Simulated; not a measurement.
Input of a run:

Contents of input.yaml:

```yaml
crystal:
  lattice:
    - [3.18, 0.0, 0.0]
    - [0.0, 3.18, 0.0]
    - [0.0, 0.0, 3.18]
  atoms:
    - { symbol: Pd, position: [0.0, 0.0, 0.0] }
    - { symbol: Ti, position: [0.5, 0.5, 0.5] }
kpoints:
  mp_grid: { grid: [8, 8, 8] }
scf:
  occupations: { method: fermi_dirac, width: 0.05 }
hamiltonian:
  xc: rpbe
  dispersion: d3bj
  pseudopotentials: { kind: all_electron, lapw: { basis_error: 0.001 } }
output:
  forces: true
  stress: true
relax:
  f_tol: 0.01
  max_steps: 60
  cell: {}
```

Potentials or basis: all-electron LAPW, scalar-relativistic.

Launch:

```sh
$ dft run input.yaml --threads 1 --pin off --max-ram 3072MiB --backend cpu --events-out ev --progress --plain --runs-dir out
```

(1) Estimate the space group after relaxing (to 0.05 Å).

(2) Predict the relaxed volume.

(3) What does it give for the relaxed cell?

## Answers

(1) Pm-3m (No. 221).

(2) 13.05 Å³/atom.

(3) a = 2.967 Å, b = 2.967 Å, c = 2.967 Å, α = 90.00°, β = 90.00°, γ = 90.00°.

Caveat: the volume moved by over 15 %; the volume moved by -19 % from the deposited cell, more than functionals usually miss.

Time and hardware: the RPBE+D3(BJ) cell relaxation behind this (2 atoms in its input) took 36 s of wall time on one thread of Arm Neoverse V2, with a peak memory of 0.32 GiB. The host was shared, and the program was a development build.
